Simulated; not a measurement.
**AlSb: molecular dynamics by PAW and LAPW**

How do the atoms of AlSb move (30 steps of 3 fs at constant energy, with velocities drawn for 800 K), by PAW and LAPW? Both runs start alike, so that frozen cores can be judged against all electrons.

Method: DFT PBEsol, scalar-relativistic.

## Step 1: Starting point

The cell holds 4 atoms (Al2Sb2): a = 8.747 Å, b = 4.373 Å, c = 4.373 Å, α = 60.00°, β = 60.00°, γ = 60.00°.

As a file:

```
CELL_PARAMETERS angstrom
0.00000 6.18504 6.18504
3.09252 0.00000 3.09252
3.09252 3.09252 0.00000
ATOMIC_POSITIONS crystal
Al 0.00000 0.00000 0.00000
Al 0.50000 0.00000 0.00000
Sb 0.12500 0.25000 0.25000
Sb 0.62500 0.25000 0.25000
```

Structure from a Materials Project entry, not relaxed further.

## Step 2: PAW on the default files

input.yaml

```yaml
crystal:
  lattice:
    - [0.0, 6.1850422872, 6.1850422872]
    - [3.0925211436, 0.0, 3.0925211436]
    - [3.0925211436, 3.0925211436, 0.0]
  atoms:
    - { symbol: Al, position: [0.0, 0.0, 0.0] }
    - { symbol: Al, position: [0.5, 0.0, 0.0] }
    - { symbol: Sb, position: [0.125, 0.25, 0.25] }
    - { symbol: Sb, position: [0.625, 0.25, 0.25] }
kpoints:
  mp_grid: { grid: [3, 5, 5] }
scf:
  occupations: { method: fermi_dirac, width: 0.08 }
hamiltonian:
  xc: pbesol
  pseudopotentials: { kind: paw }
output:
  forces: true
  stress: true
md:
  timestep: 3.0
  n_steps: 30
  ensemble: nve
  temperature: 800
  initial_velocities: maxwell_boltzmann
  seed: 807085
```

Launch:

```console
$ dft run input.yaml --threads 2 --pin off --max-ram 8192MiB --backend cpu --events-out ev --progress --plain --runs-dir out
```

The log of the run, shortened:

```text
Warning: md: disabling space-group detection — thermal motion breaks the input geometry's symmetry, so no spatial operation reduces the k-mesh or symmetrises the density; time reversal is kept, so that k and −k are solved as one point where they differ and the mesh holds both, and exact [...]
Warning: output.stress: scf.convergence.dr2_threshold = 4e-9 eV (the default of an md: trajectory) is looser than the 4e-10 eV advised for a printed stress (1e-10 eV for each atom of the cell: 4). What an SCF threshold leaves in a stress goes as its square root, and in the free energy as [...]
Pseudopotentials: kind: paw
Pseudopotential: Al, paw, valence charge 3, recommended cutoff 420 eV (normal)
Pseudopotential: Sb, paw, valence charge 15, recommended cutoff 420 eV (normal)
Functional definition: PBEsol
[...]
Crystal: 4 atoms, lattice volume = 118.304 Å³
Basis set: ecut = 420 eV, 2309 PW (Γ), exchange–correlation on 120×60×60 points (8 copies of the dense FFT grid, shifted against one another)
Bands: 22, of which v1, the nominal top of the filled ones, is band 18 counted from 1 (17 counted from 0)
Symmetry: 1 space group operations
k-points: 38 of 75 (time reversal used)
[...]
SCF iter   1: F=—  HF=-13865.694410 eV  |F-HF|=—  |Δ(HF+E_count)|=         —  Δρ=2.63e-3  dr2=1.16e-2  ethr=1.77e-3  ⟨swp⟩=6.3  Hψ=4273  notcnv=0
[...]
md step     0: t =     0.00 fs  T =   800.0 K  F+E_penalty+E_count = -13865.69047106 eV  E_kin = 0.310224 eV  conserved = -13865.38024706 eV  P_inst = -0.3221 GPa  (9 SCF iters)
[...]
md step     7: t =    21.00 fs  T =   391.0 K  F+E_penalty+E_count = -13865.53066465 eV  E_kin = 0.151636 eV  conserved = -13865.37902911 eV  P_inst = -0.1663 GPa  (3 SCF iters)
[...]
md step    14: t =    42.00 fs  T =   591.0 K  F+E_penalty+E_count = -13865.60899897 eV  E_kin = 0.229159 eV  conserved = -13865.37984030 eV  P_inst = -0.4045 GPa  (3 SCF iters)
[...]
md step    21: t =    63.00 fs  T =   560.6 K  F+E_penalty+E_count = -13865.59715011 eV  E_kin = 0.217380 eV  conserved = -13865.37976997 eV  P_inst = -0.5612 GPa  (3 SCF iters)
[...]
md step    28: t =    84.00 fs  T =   203.2 K  F+E_penalty+E_count = -13865.45783255 eV  E_kin = 0.078784 eV  conserved = -13865.37904834 eV  P_inst = -0.5401 GPa  (3 SCF iters)
md step    29: t =    87.00 fs  T =   214.6 K  F+E_penalty+E_count = -13865.46230080 eV  E_kin = 0.083206 eV  conserved = -13865.37909523 eV  P_inst = -0.5682 GPa  (3 SCF iters)
[...]
md step    30: t =    90.00 fs  T =   244.2 K  F+E_penalty+E_count = -13865.47387202 eV  E_kin = 0.094684 eV  conserved = -13865.37918832 eV  P_inst = -0.6068 GPa  (6 SCF iters)
SCF converged after 6 iterations
Free energy (F): -13865.473872 eV
[...]
E sigma→0 (E₀):  -13865.473653 eV
Entropy (-TS):   -0.000438 eV (-0.109 meV/atom)
Fermi energy:    6.522497 eV
[...]
--- Forces (eV/Å), atoms counted from 1 ---
  atom   1  Al    -0.05855613    -0.48153765    -0.87464010
  atom   2  Al    -0.49268428    -0.56051296     0.45588052
  atom   3  Sb     0.47843027     0.09456753     0.87602206
  atom   4  Sb     0.07281059     0.94747813    -0.45726199
[...]
--- Stress (GPa, compression-positive) ---
       -0.623331       0.972783       1.268239
        0.972782      -0.654080       0.667865
        1.268239       0.667866      -0.884997
  P = ⅓ Tr σ = -0.7208 GPa (-7.208 kbar)
--- MD trajectory: 30 steps, t = 0.0 → 90.0 fs ---
  final state: T = 244.2 K   F+E_penalty+E_count = -13865.47387202 eV   E_kin = 0.094684 eV
  conserved energy: peak-to-peak 1.330e-3 eV (3.326e-4 eV/atom) over 90.0 fs
```

Wall time 85 s (2 threads of Intel Xeon Platinum 8375C at 2.90GHz (Ice Lake), shared host); peak memory 0.5 GiB.

## Step 3: What the atoms did

The trajectory, every 2 steps (energies from step 0); msd is the mean square displacement from the start, the centre of mass held:

```tsv
time (fs)	T (K)	potential energy change (meV/atom)	total energy change (meV/atom)	pressure (GPa)	msd Sb (Å²)	msd Al (Å²)
0.0	800	0.0	0.00	-0.3	0.000	0.000
6.0	747	5.1	0.03	-0.3	0.000	0.003
12.0	609	18.6	0.13	-0.2	0.001	0.011
18.0	452	34.0	0.26	-0.2	0.002	0.020
24.0	353	43.6	0.33	-0.2	0.004	0.028
30.0	361	42.9	0.31	-0.2	0.006	0.033
36.0	461	33.1	0.21	-0.3	0.009	0.033
42.0	591	20.4	0.10	-0.4	0.013	0.031
48.0	683	11.4	0.04	-0.5	0.018	0.028
54.0	694	10.3	0.04	-0.6	0.024	0.026
60.0	621	17.4	0.09	-0.6	0.031	0.026
66.0	491	30.1	0.16	-0.6	0.038	0.028
72.0	348	44.1	0.23	-0.5	0.046	0.031
78.0	241	54.5	0.29	-0.5	0.053	0.034
84.0	203	58.2	0.30	-0.5	0.060	0.036
90.0	244	54.1	0.26	-0.6	0.066	0.038
```

time (fs), T (K) and a bar:
```
      0.0        800 ##############################
      3.0        787 #############################
      9.0        686 ########################
     12.0        609 ####################
     15.0        528 ################
     21.0        391 #########
     24.0        353 #######
     27.0        343 #######
     30.0        361 ########
     36.0        461 #############
     39.0        527 ################
     42.0        591 ###################
     48.0        683 ########################
     51.0        700 #########################
     54.0        694 #########################
     60.0        621 #####################
     63.0        561 ##################
     66.0        491 ##############
     69.0        418 ###########
     75.0        287 ####
     78.0        241 #
     81.0        212 
     87.0        215 
     90.0        244 ##
```

## Step 4: Positions and forces

Extended XYZ, with forces in eV/Å:

```xyz
4
Lattice="0.000 6.185 6.185 3.093 0.000 3.093 3.093 3.093 0.000" Properties=species:S:1:pos:R:3:forces:R:3 pbc="T T T" time_fs=12.0 T=609 dE=0.0744
Al   -0.012   -0.024   -0.101   -0.110    0.386    0.672
Al   -0.029    3.031    3.168    0.480    0.444   -0.509
Sb    1.541    1.558    1.523   -0.257   -0.038   -0.260
Sb    1.560    4.646    4.668   -0.113   -0.792    0.098
4
Lattice="0.000 6.185 6.185 3.093 0.000 3.093 3.093 3.093 0.000" Properties=species:S:1:pos:R:3:forces:R:3 pbc="T T T" time_fs=24.0 T=353 dE=0.1745
Al   -0.029   -0.029   -0.168   -0.175    0.567    1.015
Al   -0.033    2.993    3.218    0.747    0.704   -0.799
Sb    1.533    1.570    1.496   -0.399   -0.034   -0.378
Sb    1.573    4.644    4.698   -0.173   -1.237    0.161
4
Lattice="0.000 6.185 6.185 3.093 0.000 3.093 3.093 3.093 0.000" Properties=species:S:1:pos:R:3:forces:R:3 pbc="T T T" time_fs=33.0 T=402 dE=0.1553
Al   -0.048   -0.014   -0.186   -0.070    0.484    0.963
Al   -0.013    2.986    3.229    0.636    0.641   -0.701
Sb    1.524    1.578    1.474   -0.432   -0.016   -0.360
Sb    1.582    4.633    4.722   -0.134   -1.109    0.097
4
Lattice="0.000 6.185 6.185 3.093 0.000 3.093 3.093 3.093 0.000" Properties=species:S:1:pos:R:3:forces:R:3 pbc="T T T" time_fs=45.0 T=645 dE=0.0603
Al   -0.074    0.026   -0.168    0.176    0.171    0.551
Al    0.041    3.004    3.216    0.186    0.300   -0.254
Sb    1.508    1.590    1.440   -0.352    0.002   -0.186
Sb    1.592    4.609    4.755   -0.011   -0.473   -0.112
4
Lattice="0.000 6.185 6.185 3.093 0.000 3.093 3.093 3.093 0.000" Properties=species:S:1:pos:R:3:forces:R:3 pbc="T T T" time_fs=57.0 T=667 dE=0.0517
Al   -0.092    0.074   -0.122    0.282   -0.183   -0.063
Al    0.104    3.038    3.189   -0.269   -0.085    0.217
Sb    1.488    1.601    1.404   -0.098    0.020    0.153
Sb    1.602    4.580    4.786    0.086    0.249   -0.307
4
Lattice="0.000 6.185 6.185 3.093 0.000 3.093 3.093 3.093 0.000" Properties=species:S:1:pos:R:3:forces:R:3 pbc="T T T" time_fs=66.0 T=491 dE=0.1206
Al   -0.097    0.105   -0.088    0.202   -0.408   -0.513
Al    0.144    3.062    3.174   -0.477   -0.312    0.441
Sb    1.472    1.609    1.379    0.165    0.065    0.463
Sb    1.610    4.559    4.808    0.110    0.655   -0.391
4
Lattice="0.000 6.185 6.185 3.093 0.000 3.093 3.093 3.093 0.000" Properties=species:S:1:pos:R:3:forces:R:3 pbc="T T T" time_fs=78.0 T=241 dE=0.2181
Al   -0.095    0.128   -0.068    0.018   -0.577   -0.897
Al    0.176    3.079    3.175   -0.566   -0.508    0.542
Sb    1.453    1.621    1.349    0.450    0.136    0.797
Sb    1.621    4.538    4.832    0.099    0.949   -0.441
4
Lattice="0.000 6.185 6.185 3.093 0.000 3.093 3.093 3.093 0.000" Properties=species:S:1:pos:R:3:forces:R:3 pbc="T T T" time_fs=90.0 T=244 dE=0.2166
Al   -0.091    0.122   -0.092   -0.059   -0.482   -0.875
Al    0.179    3.070    3.203   -0.493   -0.561    0.456
Sb    1.439    1.635    1.329    0.478    0.095    0.876
Sb    1.634    4.528    4.852    0.073    0.947   -0.457
```

## Step 5: Full-potential LAPW

input.yaml, as its differences from that of step 2:

```diff
@@ -16,3 +16,3 @@
   xc: pbesol
-  pseudopotentials: { kind: paw }
+  pseudopotentials: { kind: all_electron, lapw: { basis_error: 0.001 } }
 output:
```

Launch:

```console
$ dft run input.yaml --threads 2 --pin off --max-ram 8192MiB --backend cpu --events-out ev --progress --plain --runs-dir out
```

The log of the run, shortened:

```text
Warning: md: disabling space-group detection — thermal motion breaks the input geometry's symmetry, so no spatial operation reduces the k-mesh or symmetrises the density; time reversal is kept, so that k and −k are solved as one point where they differ and the mesh holds both, and exact [...]
LAPW: plane waves up to 7.948 Å⁻¹, error target 1.0e-3 eV per atom; small_component_spin mean_spin; Al in spheres of 1.169 Å, 11 of its electrons in bands, Dirac shells []; Sb in spheres of 1.429 Å, 23 of its electrons in bands, Dirac shells []
[...]
Pseudopotentials: kind: all_electron
Pseudopotential: Al, LAPW, valence charge 11, Koelling and Harmon's equation, gaussian nucleus
Pseudopotential: Sb, LAPW, valence charge 23, Koelling and Harmon's equation, gaussian nucleus
[... 1 set-up line as earlier in the session ...]
[...]
Crystal: 4 atoms, lattice volume = 118.304 Å³
Basis set: ecut = 240.68986307880127 eV, 1033 PW (Γ), FFT grids on a1−a3, a2, a3, exchange–correlation at level 2
Bands: 41, of which v1, the nominal top of the filled ones, is band 34 counted from 1 (33 counted from 0)
[... 1 set-up line as earlier in the session ...]
k-points: 38 of 75 (time reversal used)
[...]
SCF iter   1: F=—  HF=-365773.426135 eV  |F-HF|=—  |Δ(HF+E_count)|=         —  Δρ=2.45e-2  dr2=9.19e-1  ethr=1.35e-3  ⟨swp⟩=2.0  Hψ=10630  notcnv=0
[...]
the basis was enlarged: its passes take 377.4 KiB over the memory plan, 2 of 2 planned eigensolver slots
[...]
md step     0: t =     0.00 fs  T =   800.0 K  F+E_penalty+E_count = -365773.20972016 eV  E_kin = 0.310224 eV  conserved = -365772.89949617 eV  P_inst = -0.3239 GPa  (9 SCF iters)
[...]
md step     2: t =     6.00 fs  T =   747.2 K  F+E_penalty+E_count = -365773.18914460 eV  E_kin = 0.289758 eV  conserved = -365772.89938620 eV  P_inst = -0.3012 GPa  (8 SCF iters)
[...]
md step     3: t =     9.00 fs  T =   685.8 K  F+E_penalty+E_count = -365773.16514100 eV  E_kin = 0.265928 eV  conserved = -365772.89921289 eV  P_inst = -0.2758 GPa  (8 SCF iters)
```

## Step 6: More of the same log: 30 steps of 3.0 fs from 800 K, LAPW in place of PAW files

Output, continued, shortened:

```text
md step     4: t =    12.00 fs  T =   609.6 K  F+E_penalty+E_count = -365773.13535492 eV  E_kin = 0.236380 eV  conserved = -365772.89898146 eV  P_inst = -0.2450 GPa  (7 SCF iters)
[...]
md step    10: t =    30.00 fs  T =   360.7 K  F+E_penalty+E_count = -365773.03811404 eV  E_kin = 0.139856 eV  conserved = -365772.89826381 eV  P_inst = -0.2034 GPa  (3 SCF iters)
[...]
md step    16: t =    48.00 fs  T =   682.6 K  F+E_penalty+E_count = -365773.16403964 eV  E_kin = 0.264709 eV  conserved = -365772.89933682 eV  P_inst = -0.4999 GPa  (3 SCF iters)
[...]
md step    22: t =    66.00 fs  T =   491.2 K  F+E_penalty+E_count = -365773.08935060 eV  E_kin = 0.190485 eV  conserved = -365772.89887210 eV  P_inst = -0.5523 GPa  (3 SCF iters)
[...]
NSCF: frozen V_eff on 38 k-points
[...]
SCF converged after 7 iterations
Free energy (F): -365772.992743 eV
[...]
E sigma→0 (E₀):  -365772.992524 eV
Entropy (-TS):   -0.000437 eV (-0.109 meV/atom)
Fermi energy:    8.398839 eV
[...]
--- Forces (eV/Å), atoms counted from 1 ---
  atom   1  Al    -0.05840629    -0.48248575    -0.87512786
  atom   2  Al    -0.49325736    -0.55995677     0.45640329
  atom   3  Sb     0.47903398     0.09470565     0.87614853
  atom   4  Sb     0.07263005     0.94773536    -0.45742396
[...]
--- Stress (GPa, compression-positive) ---
       -0.623914       0.973677       1.268889
        0.973677      -0.654918       0.669030
        1.268889       0.669030      -0.885170
  P = ⅓ Tr σ = -0.7213 GPa (-7.213 kbar)
--- Band table (eV; the first three rows and the last of 38) ---
[...]
--- MD trajectory: 30 steps, t = 0.0 → 90.0 fs ---
  final state: T = 243.2 K   F+E_penalty+E_count = -365772.99274271 eV   E_kin = 0.094310 eV
  conserved energy: peak-to-peak 1.328e-3 eV (3.321e-4 eV/atom) over 90.0 fs
```

Wall time 8.5 min (2 threads of Intel Xeon Platinum 8375C at 2.90GHz (Ice Lake), shared host); peak memory 0.59 GiB.

## Step 7: Frames and traces

The trajectory, every 3 steps (energies from step 0); msd is the mean square displacement from the start, the centre of mass held:

```tsv
time (fs)	T (K)	potential energy change (meV/atom)	total energy change (meV/atom)	pressure (GPa)	msd Sb (Å²)	msd Al (Å²)
0.0	800	0.0	0.00	-0.3	0.000	0.000
9.0	686	11.1	0.07	-0.3	0.001	0.006
18.0	452	34.0	0.26	-0.2	0.002	0.020
27.0	343	44.6	0.33	-0.2	0.005	0.031
36.0	460	33.2	0.21	-0.3	0.009	0.033
45.0	645	15.1	0.06	-0.5	0.016	0.029
54.0	694	10.3	0.04	-0.6	0.024	0.026
63.0	561	23.3	0.12	-0.6	0.034	0.027
72.0	348	44.0	0.23	-0.5	0.046	0.031
81.0	212	57.3	0.30	-0.5	0.057	0.035
90.0	243	54.2	0.26	-0.6	0.066	0.038
```

time (fs), T (K) and a bar:
```
      0.0        800 ##############################
      3.0        787 #############################
      9.0        686 ########################
     12.0        610 ####################
     15.0        528 ################
     21.0        391 #########
     24.0        353 #######
     27.0        343 #######
     30.0        361 ########
     36.0        460 #############
     39.0        526 ################
     42.0        590 ###################
     48.0        683 ########################
     51.0        700 #########################
     54.0        694 #########################
     60.0        622 #####################
     63.0        561 ##################
     66.0        491 ##############
     69.0        418 ###########
     75.0        287 ####
     78.0        241 #
     81.0        212 
     87.0        214 
     90.0        243 ##
```

## Step 8: Summary of results

| quantity | value |
| --- | --- |
| PAW: length | 30 steps of 3 fs |
| PAW: temperature, first and last step | 800 and 244 K |
| PAW: temperature, second half | mean 452 K, from 203 to 700 K |
| PAW: potential energy, second half | +34 meV/atom from this run's first step |
| PAW: largest change of the total energy | 0.33 meV/atom |
| PAW: mean square displacement, second half | Sb 0.040, Al 0.031 Å² |
| LAPW: length | 30 steps of 3 fs |
| LAPW: temperature, first and last step | 800 and 243 K |
| LAPW: temperature, second half | mean 452 K, from 203 to 700 K |
| LAPW: potential energy, second half | +34 meV/atom from this run's first step |
| LAPW: largest change of the total energy | 0.33 meV/atom |
| LAPW: mean square displacement, second half | Sb 0.040, Al 0.031 Å² |

**Reading.** The temperature starts at 800 K and averages 452 K in the second half, where it ranges from 203 to 700 K. About half is expected from a start at a minimum: kinetic energy passes into potential energy until both shares match. The total energy strays from its start by at most 0.33 meV/atom, 0.7 % of the mean kinetic energy, so a step of 3 fs is short enough over this time. The farthest move is 0.26 Å, and the typical spacing of atoms 2.7 Å: no atom has changed site so far. From the same start the temperatures of the two runs stay within 1 K of each other. Averages from a run of 90 fs with 4 atoms are rough. LAPW took about 6 times as long as PAW (8.5 min against 85 s, on a shared host and with the outputs that each input asks for).
